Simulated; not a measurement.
# Field gradients of AlH3O3 from run to run

Cell of run 1: an entry of the Crystallography Open Database (COD; perhaps a calculated or model structure).

Space group P2_12_12_1 (No. 19); a = 5.0635, b = 5.1397, c = 7.2556 Å.

| site | Wyckoff | site symmetry | x | y | z |
| --- | --- | --- | --- | --- | --- |
| Al | 4a | 1 | 0.7595 | 0.4950 | 0.0000 |
| H5 | 4a | 1 | 0.4661 | 0.8075 | 0.2527 |
| H9 | 4a | 1 | 0.2870 | 0.5450 | 0.5216 |
| H13 | 4a | 1 | 0.9258 | 0.8225 | 0.2002 |
| O17 | 4a | 1 | 0.3648 | 0.9650 | 0.2512 |
| O21 | 4a | 1 | 0.9188 | 0.8184 | 0.4467 |
| O25 | 4a | 1 | 0.9317 | 0.8162 | 0.0587 |

One atom of each set is listed.

Relaxed positions (PBE, cell held):

Al (0.7518, 0.4997, 0.0004)
H5 (0.4649, 0.7975, 0.2533)
H9 (0.2860, 0.5417, 0.5203)
H13 (0.9196, 0.8310, 0.2014)
O17 (0.3674, 0.9631, 0.2501)
O21 (0.9154, 0.8217, 0.4409)
O25 (0.9264, 0.8193, 0.0641)

All runs are DFT with the program (plane waves and PAW, scalar-relativistic unless spin–orbit coupling is named, Γ-centred meshes, Fermi–Dirac smearing where given) in this cell.

Run 1: PBE, atoms as given; 420 eV, 5×5×4 k-points, smearing 0.02 eV.
Run 2: PBE, atoms relaxed; 420 eV, 5×5×4 k-points, smearing 0.02 eV.
Run 3: r2SCAN, at the relaxed atoms; 500 eV, 5×5×4 k-points, smearing 0.02 eV.

```json
{"run": "1", "H5 V_zz (η)": "4.31 (0.08)", "O17 V_zz (η)": "10.21 (0.84)", "O21 V_zz (η)": "8.30 (0.84)", "O25 V_zz (η)": "9.62 (0.76)"}
{"run": "2", "H5 V_zz (η)": "3.51 (0.09)", "O17 V_zz (η)": "10.28 (0.85)", "O21 V_zz (η)": "8.06 (0.84)", "O25 V_zz (η)": "8.77 (0.85)"}
{"run": "3", "H5 V_zz (η)": "?", "O17 V_zz (η)": "?", "O21 V_zz (η)": "?", "O25 V_zz (η)": "?"}
```

V_zz in 10²¹ V/m²; 4 of the 7 sets of like atoms are followed.

Question: Estimate the row of run 3.

Answer: H5: 3.43 (0.10); O17: 10.75 (0.80); O21: 8.53 (0.79); O25: 9.22 (0.81). It lies nearest to run 2, from whose tensors on these sites it differs by 0.48 at most (largest principal value of the difference, on O21). Taken one at a time, the positions of the atoms (as given or relaxed) move the tensors on these sites by up to 1.14 (largest principal value of the change, on O25), the functional (r2SCAN with its higher cutoff) by 0.48 (O21).

In runs 1, 3 the atoms aren't at the calculated equilibrium (largest force 1.4, 0.43 eV/Å).

Timing: 3 timed runs behind this (inputs of 28 atoms) took 52 s to 2.7 min of wall time each, on one thread of Arm Neoverse V2. Launch command: `dft run input.yaml --threads 1 --pin off --max-ram 3072MiB --backend cpu --events-out ev --progress --plain --runs-dir out`. The hosts were shared, and the program was a development build.
